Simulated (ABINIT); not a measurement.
The system is TiH.

```
Ti H
1.0
     2.94749    0.00000    0.00000
     0.00000    2.94749    0.00000
     0.00000    0.00000    4.56814
Ti H
2 2
Cartesian
  0.0000 1.4737 0.0000
  1.4737 0.0000 2.2841
  0.0000 0.0000 3.4261
  0.0000 0.0000 1.1420
```

The cell comes from a database or a generator and needn't be the stable form of this composition.

* Program: ABINIT 10.8.3 (patched build)
* Task: single point
* Functional: PBE
* Potentials or basis: JTH PAW PBE v2.0
* Cutoff: 680 eV
* k mesh: 9 × 9 × 6
* Occupations: fermi-dirac, width 0.05 eV
* Spin: no spin polarisation

On this cell: pressure 1.3 GPa; largest force under 0.003 eV/Å; band gap on the k mesh none (metal or under the smearing width).

The same run follows on a disturbed copy (atoms moved at random, drawn with an rms of 0.05 Å):

```
CELL_PARAMETERS angstrom
2.94749 0.00000 0.00000
0.00000 2.94749 0.00000
0.00000 0.00000 4.56814
ATOMIC_POSITIONS crystal
Ti 0.99524 0.49962 0.99731
Ti 0.48690 0.01325 0.48697
H 0.00604 0.99834 0.76255
H 0.97912 0.99336 0.24929
```

What does the disturbed cell give?

The energy (extrapolated to zero smearing) moves by +12.4 meV/atom; pressure 1.7 GPa; largest force 0.633 eV/Å; band gap on the k mesh none (metal or under the smearing width).

Forces in eV/Å, atoms in the order of the input:
```
Ti  -0.064 -0.046  0.196
Ti   0.060 -0.165  0.585
H   -0.200  0.075 -0.596
H    0.203  0.137 -0.185
```

Stress tensor (GPa, compression positive):
```
 0.31 -0.05 -1.52
-0.05  2.58  0.44
-1.52  0.44  2.22
```

Of two timed runs behind this (PBE single point; inputs of 4 atoms), the shorter took 40 s of wall time and the longer 2.9 min, on one thread of AMD EPYC 7R13 (Zen 3). Launch command: `abinit run.abi > log 2>&1`. The hosts were shared, so the times are rough.
